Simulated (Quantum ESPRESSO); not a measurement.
CsH in Quantum ESPRESSO: the effect of functional

Crystal: CsH.

```
Cs H
1.0
     0.00000    3.18800    3.18800
     3.18800    0.00000    3.18800
     3.18800    3.18800    0.00000
Cs H
1 1
Direct
  0.00000 0.00000 0.00000
  0.50000 0.50000 0.50000
```

Alike in all runs:

* Program: Quantum ESPRESSO 7.5
* Task: dielectric tensor
* Cutoff: 612 eV
* Density cutoff: 4898 eV
* k mesh: 6 × 6 × 6, shifted
* Occupations: fermi-dirac, width 0.05 eV
* Spin: no spin polarisation

```csv
functional,potentials or basis,pressure (GPa),dielectric constant (mean)
LDA,GBRV 1.5 LDA,-1.3,3.27
PBE,GBRV 1.5 PBE,?,?
PBEsol,GBRV 1.5 PBEsol,-0.6,3.17
WC,GBRV 1.5 PBE,-0.6,3.14
BLYP,GBRV 1.5 PBE,1.0,2.95
AM05,GBRV 1.5 PBE,0.1,3.11
```

**Question.** What does the run with functional PBE give?

**Answer.** Pressure 0.2 GPa; dielectric constant 3.06 mean.

Caveats: the potentials were made for another functional, which shifts forces and pressure (some runs).

Time and hardware: 6 timed runs behind this (inputs of 2 atoms) needed 75 to 83 s of wall time each (median 78 s), on one thread of AMD EPYC 7R43 (Zen 3). The hosts were shared, so the times are rough.
